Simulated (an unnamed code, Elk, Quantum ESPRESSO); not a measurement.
TiAl: 3 runs at one level of theory

```
CELL_PARAMETERS angstrom
3.17906 0.00000 0.00000
0.00000 3.17906 0.00000
0.00000 0.00000 3.17906
ATOMIC_POSITIONS crystal
Ti 0.00000 0.00000 0.00000
Al 0.50000 0.50000 0.50000
```

The cell comes from a database or a generator and needn't be the stable form of this composition.

Alike in all runs: task equation of state; functional LDA; k mesh 8 × 8 × 8; occupations fermi-dirac, width 0.05 eV; no spin polarisation; no spin-orbit coupling. LDA stands for any of its common fits.

| program and potentials | plane-wave cutoff (eV) | notes | equilibrium volume (Å³/atom) | bulk modulus (GPa) |
| --- | --- | --- | --- | --- |
| unnamed code, all-electron LAPW, scalar-relativistic | - | - | 15.25 | 125.2 |
| Elk, all-electron APW+lo, large basis | - | - | 15.26 | 125.3 |
| Quantum ESPRESSO, GBRV 1.5 LDA | 612 | - | 15.26 | 125.1 |

The equilibrium volume spans 15.25 (unnamed code, all-electron LAPW, scalar-relativistic) to 15.26 Å³/atom (Quantum ESPRESSO, GBRV 1.5 LDA), with all-electron results at 15.25 to 15.26. The bulk modulus spans 125.1 (Quantum ESPRESSO, GBRV 1.5 LDA) to 125.3 GPa (Elk, all-electron APW+lo, large basis), with all-electron results at 125.2 to 125.3. For a metal such a mesh isn't converged, which the comparison doesn't need.

Differences between rows come from potentials, basis sets and numerical settings, since the functional is the same but for its coding. Runs on potential files found faulty are left out.

The three calculations give practically the same equation of state for CsCl-type TiAl. The pseudopotential volume of 15.26 Å³/atom coincides with one of the all-electron values, and the bulk moduli, which depend on the curvature of the energy and are more sensitive to numerical detail, differ only marginally. This suggests that freezing the deep core costs little near equilibrium. The shallow Ti 3s and 3p shells are the sensitive part, since they overlap the 3d region and respond to compression, whereas the Al 2p shell is compact and largely inert.

Cohesion comes from metallic bonding with Ti 3d–Al 3p hybridisation, which all three basis sets evidently describe equally well. The equilibrium volumes lie below that of the listed cell, in the direction expected from the usual overbinding of LDA, though the origin of that cell may also play a part. The close agreement therefore supports the consistency of the implementations, not the accuracy of LDA for the real alloy, and it leaves open the energy relative to the tetragonal L1₀ phase known as γ-TiAl.

Wall times with 2 atoms in the input: LDA equation of state in the unnamed code, 99 s on one thread of Intel Xeon at 2.5 GHz (Skylake/Cascade Lake). The hosts were shared with other jobs. The unnamed code was a development build. Quantum ESPRESSO was version 7.5.
